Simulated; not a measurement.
Equation of state of NbIr3 from a dense series

```yaml
crystal:
  lattice:
    - [3.89000, 0.00000, 0.00000]
    - [0.00000, 3.89000, 0.00000]
    - [0.00000, 0.00000, 3.89000]
  atoms:
    - { symbol: Nb, position: [0.00000, 0.00000, 0.00000] }
    - { symbol: Ir, position: [0.00000, 0.50000, 0.50000] }
    - { symbol: Ir, position: [0.50000, 0.00000, 0.50000] }
    - { symbol: Ir, position: [0.50000, 0.50000, 0.00000] }
```

Atom numbers follow the list: Nb1, Ir2, Ir3, Ir4.

The cell comes from COD entry 1538111, which wasn't checked; take it as a given geometry.

No spin–orbit coupling, which matters for the heavy atoms here.

These are results of DFT, LDA, all-electron LAPW, scalar-relativistic, not measurements.

Sampling and basis: a Γ-centred 9×9×9 k mesh, Fermi–Dirac smearing of 0.03 eV, basis error target 1 meV/atom, no spin polarisation.

The cell is scaled evenly. Fractional coordinates are held (clamped ions).

```
V (Å³/atom)  P (GPa)
     14.127     6.98
     14.422    -0.76
     14.569    -4.30
     14.716    -7.64
     14.863   -10.79
     15.010   -13.75
     15.305   -19.18
     15.599   -24.00
```

Problem. Fit a third-order Birch–Murnaghan curve to the pressures.

Solution. P = (3B0/2)(y^(7/2) − y^(5/2))[1 + (3/4)(B0′ − 4)(y − 1)] with y = (V0/V)^(2/3) fits within 0.01 GPa for V0 = 14.391 Å³/atom, B0 = 361.0 GPa and B0′ = 4.79.

Problem. Predict the pressure at the withheld volume, 13.833 Å³/atom.

Solution. There y = 1.0267, so the fit gives 15.70 GPa; the run gave 15.68 GPa.

Cost: 9 timed runs behind this (inputs of 4 atoms) took 1.8 to 2.8 min of wall time each (median 1.9 min), on one thread of Arm Neoverse V2. Launch command: `dft run input.yaml --threads 1 --pin off --max-ram 4096MiB --backend cpu --events-out ev --progress --plain --runs-dir out`. The hosts were shared with other jobs. The program was a development build.
